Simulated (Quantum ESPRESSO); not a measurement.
CuO under changes of volume

One of the cells (10.163 Å³/atom); the others are scaled copies at fixed shape and fractional positions:

```
Cu O
1.0
     2.34465   -1.71340    0.00000
     2.34465    1.71340    0.00000
    -0.86055    0.00000    5.05944
Cu O
2 2
Direct
  0.00320 0.49680 0.00000
  0.49680 0.00320 0.50000
  0.57140 0.40560 0.25370
  0.40560 0.57140 0.75370
```

| Quantity | Value |
| --- | --- |
| Program | Quantum ESPRESSO 7.5 |
| Functional | PBE |
| Potentials or basis | SSSP 1.3 efficiency PBE |
| Cutoff | 748 eV |
| Density cutoff | 5987 eV |
| k mesh | 10 × 10 × 5 |
| Occupations | fermi-dirac, width 0.05 eV |
| Spin | no spin polarisation |

```csv
volume (Å³/atom),energy over the lowest point (meV/atom),pressure (GPa),largest force (eV/Å)
9.553,52.55,18.8,0.980
9.756,31.27,13.8,0.907
9.959,15.96,9.4,0.839
10.163,6.02,5.4,0.775
10.366,0.86,1.9,0.731
10.569,0.00,-1.3,0.719
10.772,?,?,?
```

Problem. What does the run at 10.772 Å³/atom give?

Solution. Energy over the lowest point 2.99 meV/atom; pressure -4.2 GPa; largest force 0.714 eV/Å.

Worked out: A Birch-Murnaghan fit of order 3 (a polynomial in V^(-2/3)) to the other rows has its minimum at 10.51 Å³/atom with B0 = V·E''(V) = 161 GPa and B' = 4.8 at fixed shape and positions, which overstates the stiffness. It gives 2.94 meV/atom at 10.772 Å³/atom, against the run's 2.99, and -dE/dV = -3.7 GPa, against -4.2.

Energies are extrapolated to zero smearing.

Caveats: the run has no spin polarisation.

Timing: 7 timed runs behind this (PBE single point; inputs of 4 atoms) took 56 to 72 s of wall time each (median 57 s), on 2 MPI ranks of Arm Neoverse V1. Launch command: `OMP_NUM_THREADS=1 mpirun -n 2 pw.x -nk 2 -in pw.in > pw.out`. The hosts were shared with other jobs, which can slow a run.
